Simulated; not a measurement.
This script for a point defect in a supercell of TlCl, space group Pm-3m with the program through its Python package holds a mistake.

Script `defect_tlcl.py`:
```python
import dft as az
import numpy as np

FILLING = "fermi_dirac"
SIGMA = 0.05

lattice = az.Lattice.of(
    (3.834, 0.0, 0.0),
    (0.0, 3.834, 0.0),
    (0.0, 0.0, 3.834),
)
sites = [
    ("Tl", (0.0, 0.0, 0.0)),
    ("Cl", (0.5, 0.5, 0.5)),
]
tlcl = az.Crystal(lattice=lattice)
for symbol, position in sites:
    tlcl = tlcl.atom(symbol, position)
host = tlcl.supercell(2)
defective = host.interstitial("H", at=(0.0, 0.25, 0.5))

def prepare(structure):
    return (
        structure.calculation()
        .basis(40 * az.bohr)
        .kpoints(2)
        .pseudopotentials("paw")
        .functional(az.Functional.PBE)
        .occupations(FILLING, width=SIGMA)
        .band_table()
    )


perfect = prepare(host).run(threads=1).report
calculation = (
    prepare(defective)
    .relax(force_tolerance=0.03, max_steps=30)
)
out = calculation.run(threads=1)
summary = out.report

n_host, n_defect = len(perfect["lattice"]["sites"]), len(summary["lattice"]["sites"])
print(f"perfect cell: {n_host} atoms, F = {perfect['free_energy_ev']:.4f} eV")
print(f"defect cell:  {n_defect} atoms, F = {summary['free_energy_ev']:.4f} eV")
print(f"difference {summary['free_energy_ev'] - perfect['free_energy_ev']:.4f} eV (no chemical potentials)")

for site in out.lattice.sites:
    print(f"{site.symbol:2s}", " ".join(f"{v:8.4f}" for v in site.position_ang))

pull = np.linalg.norm(summary["forces_ev_ang"], axis=1)
for atom in np.argsort(-pull)[:5]:
    print(f"force on {out.lattice.sites[atom].symbol}{atom}: {pull[atom]:.3f} eV/A")
```

`python defect_tlcl.py` gives:
```text
Traceback (most recent call last):
  File "defect_tlcl.py", line 34, in <module>
    perfect = prepare(host).run(threads=1).report
              ~~~~~~~^^^^^^
  File "defect_tlcl.py", line 25, in prepare
    .basis(40 * az.bohr)
     ~~~~~^^^^^^^^^^^^^^
  ...
dft.errors.InputError: .basis: cutoff is an energy (a number in eV, or e.g. 30 * az.Ry), got a length: Length(angstrom=21.167088436119997)
```
(Library frames cut from the traceback.)

Find the fault and give the corrected script.

The fault: the cutoff is given as a length, not an energy. The correction:

`defect_tlcl.py`:
```python
import dft as az
import numpy as np

ECUT = 450
FILLING = "fermi_dirac"
SIGMA = 0.05

lattice = az.Lattice.of(
    (3.834, 0.0, 0.0),
    (0.0, 3.834, 0.0),
    (0.0, 0.0, 3.834),
)
sites = [
    ("Tl", (0.0, 0.0, 0.0)),
    ("Cl", (0.5, 0.5, 0.5)),
]
tlcl = az.Crystal(lattice=lattice)
for symbol, position in sites:
    tlcl = tlcl.atom(symbol, position)
host = tlcl.supercell(2)
defective = host.interstitial("H", at=(0.0, 0.25, 0.5))

def prepare(structure):
    return (
        structure.calculation()
        .basis(ECUT)
        .kpoints(2)
        .pseudopotentials("paw")
        .functional(az.Functional.PBE)
        .occupations(FILLING, width=SIGMA)
        .band_table()
    )


perfect = prepare(host).run(threads=1).report
calculation = (
    prepare(defective)
    .relax(force_tolerance=0.03, max_steps=30)
)
out = calculation.run(threads=1)
summary = out.report

n_host, n_defect = len(perfect["lattice"]["sites"]), len(summary["lattice"]["sites"])
print(f"perfect cell: {n_host} atoms, F = {perfect['free_energy_ev']:.4f} eV")
print(f"defect cell:  {n_defect} atoms, F = {summary['free_energy_ev']:.4f} eV")
print(f"difference {summary['free_energy_ev'] - perfect['free_energy_ev']:.4f} eV (no chemical potentials)")

for site in out.lattice.sites:
    print(f"{site.symbol:2s}", " ".join(f"{v:8.4f}" for v in site.position_ang))

pull = np.linalg.norm(summary["forces_ev_ang"], axis=1)
for atom in np.argsort(-pull)[:5]:
    print(f"force on {out.lattice.sites[atom].symbol}{atom}: {pull[atom]:.3f} eV/A")
```

The mended script runs so:

```console
$ python defect_tlcl.py
perfect cell: 16 atoms, F = -100204.7378 eV
defect cell:  17 atoms, F = -100218.3754 eV
difference -13.6376 eV (no chemical potentials)
Tl   0.0000   0.0535  -0.1459
Cl   1.9840   2.0433   1.9170
Tl   0.0000   0.0535   3.9799
Cl   1.9089   1.9647   5.7510
Tl   0.0000   3.8863   0.0346
Cl   1.9821   5.7426   1.9170
Tl   0.0000   3.8863   3.7994
Cl   1.9087   5.8161   5.7510
Tl   3.8340   0.0532   0.0350
Cl   5.6840   2.0433   1.9170
Tl   3.8340   0.0532   3.7990
Cl   5.7591   1.9647   5.7510
Tl   3.8340   3.8892   0.0065
Cl   5.6859   5.7426   1.9170
Tl   3.8340   3.8892   3.8275
Cl   5.7593   5.8161   5.7510
H    0.0000   0.0685   1.9170
force on Cl7: 0.006 eV/A
force on Cl15: 0.006 eV/A
force on Cl3: 0.004 eV/A
force on Cl11: 0.004 eV/A
force on Cl13: 0.004 eV/A
```

Caveats:
- Total energies depend on the potentials; only differences at equal settings carry meaning. A total without «per atom» is that of the cell as typed.
- The cell holds an odd number of electrons and is run without spin, so a magnetic state may lie lower.
- Of the deposited cell: the entry's cell lengths or inner coordinates differ somewhat from later room-temperature determinations.
- The difference holds no chemical potentials.
- Spin-orbit coupling, which matters for elements this heavy, is left out.
- The structure is a deposited one; some such entries were measured under pressure or heat, so a shift against it needn't be the functional's error alone.
- The supercell is small, so the defect meets its images and the energies aren't those of an isolated defect; a partly filled defect level may also lower its energy by spin or distortion. For a charged cell the difference holds no correction, alignment or term for the electrons' reservoir.
- Run time: 2.6 min on 1 thread of Arm Neoverse V2, on a shared host, peak memory 0.87 GiB.
